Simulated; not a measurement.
Structure: Ba2NbCoO6 (Fm-3m) from a database structure, at its r2SCAN minimum. Space group Fm-3m (No. 225), cubic; a = 7.951 Å in the conventional setting, 12.57 Å³ an atom. Ba has 12 O at 2.81 Å; Nb has 6 O at 2.00 Å; Co has 6 O at 1.97 Å; O has 1 Co at 1.97 Å and 1 Nb at 2.00 Å and 4 Ba at 2.81 Å.

```cif
data_structure
_symmetry_space_group_name_H-M 'Fm-3m'
_symmetry_Int_Tables_number 225
_cell_length_a 7.9512
_cell_length_b 7.9512
_cell_length_c 7.9512
_cell_angle_alpha 90.000
_cell_angle_beta 90.000
_cell_angle_gamma 90.000
_cell_volume 502.68
loop_
_atom_site_label
_atom_site_type_symbol
_atom_site_symmetry_multiplicity
_atom_site_Wyckoff_symbol
_atom_site_fract_x
_atom_site_fract_y
_atom_site_fract_z
_atom_site_occupancy
Ba1 Ba 8 c 0.25000 0.25000 0.75000 1
Nb1 Nb 4 a 0.00000 0.00000 0.00000 1
Co1 Co 4 b 0.50000 0.00000 0.00000 1
O1 O 24 e 0.00000 0.00000 0.74800 1
```

4 runs of the program on this cell differ in the functional (and in the settings that go with it). Levels are in eV from each run's valence top; v1 is the last filled band, c1 the first empty one.

Run A, mean stress +3.1 GPa (compression positive):

| point | v4 | v3 | v2 | v1 | c1 | c2 |
| --- | --- | --- | --- | --- | --- | --- |
| Γ | -0.98 | -0.95 | -0.95 | -0.95 | 0.57 | 0.57 |
| X | -1.00 | -1.00 | 0.00 | 0.00 | 0.57 | 1.01 |
| U | -1.15 | -0.57 | -0.11 | -0.06 | 1.07 | 1.19 |
| L | -1.52 | -0.37 | -0.22 | -0.22 | 1.75 | 1.75 |

Run B, mean stress -2.4 GPa (compression positive):

| point | v4 | v3 | v2 | v1 | c1 | c2 |
| --- | --- | --- | --- | --- | --- | --- |
| Γ | -0.11 | 0.00 | 0.00 | 0.00 | 4.14 | 4.14 |
| X | -0.66 | -0.12 | -0.12 | -0.06 | 4.14 | 4.70 |
| U | -0.75 | -0.21 | -0.20 | -0.16 | 4.74 | 4.79 |
| L | -0.70 | -0.62 | -0.28 | -0.28 | 5.46 | 5.46 |

Run C, mean stress 0.0 GPa (compression positive):

| point | v4 | v3 | v2 | v1 | c1 | c2 |
| --- | --- | --- | --- | --- | --- | --- |
| Γ | -0.84 | -0.64 | -0.64 | -0.64 | 1.37 | 1.37 |
| X | -1.04 | -0.69 | 0.00 | 0.00 | 1.37 | 1.84 |
| U | -0.84 | -0.59 | -0.11 | -0.05 | 1.89 | 1.97 |
| L | -1.23 | -0.41 | -0.22 | -0.22 | 2.54 | 2.54 |

Run D, mean stress -2.4 GPa (compression positive):

| point | v4 | v3 | v2 | v1 | c1 | c2 |
| --- | --- | --- | --- | --- | --- | --- |
| Γ | -0.13 | 0.00 | 0.00 | 0.00 | 3.39 | 3.39 |
| X | -0.67 | -0.10 | -0.10 | -0.05 | 3.39 | 3.93 |
| U | -0.74 | -0.21 | -0.19 | -0.14 | 3.97 | 4.02 |
| L | -0.70 | -0.62 | -0.27 | -0.27 | 4.67 | 4.67 |

Q: Match the runs to PBE, r2SCAN, HSE06, PBE0.

A: A is PBE, B is PBE0, C is r2SCAN, D is HSE06. In order of the gap: PBE 0.57, r2SCAN 1.37, HSE06 3.39, PBE0 4.14 eV. The stress vanishes for r2SCAN, which relaxed the cell.

Calculated for a static, non-magnetic cell.

The runs are scalar-relativistic, without spin-orbit coupling.

The stress of a hybrid is loosely converged in these runs.

The meshes of the hybrids are coarse, so their gaps aren't converged to the digits shown.

Wall times with 10 atoms in the input: PBE band structure, 4.8 s; r2SCAN single point, 6.4 s; PBE relaxation, 17 s; r2SCAN relaxation, 20 s; PBE0 single point, 1.7 min; HSE06 single point, 1.7 min. They ran on 8 threads of Arm Neoverse N1. Launch command: `dft run input.yaml --threads 8 --pin off --max-ram 11059MiB --backend cpu --events-out ev --progress --plain --runs-dir out`. This isn't a like-for-like benchmark. The hosts were shared, so the times are rough. The program was a development build.
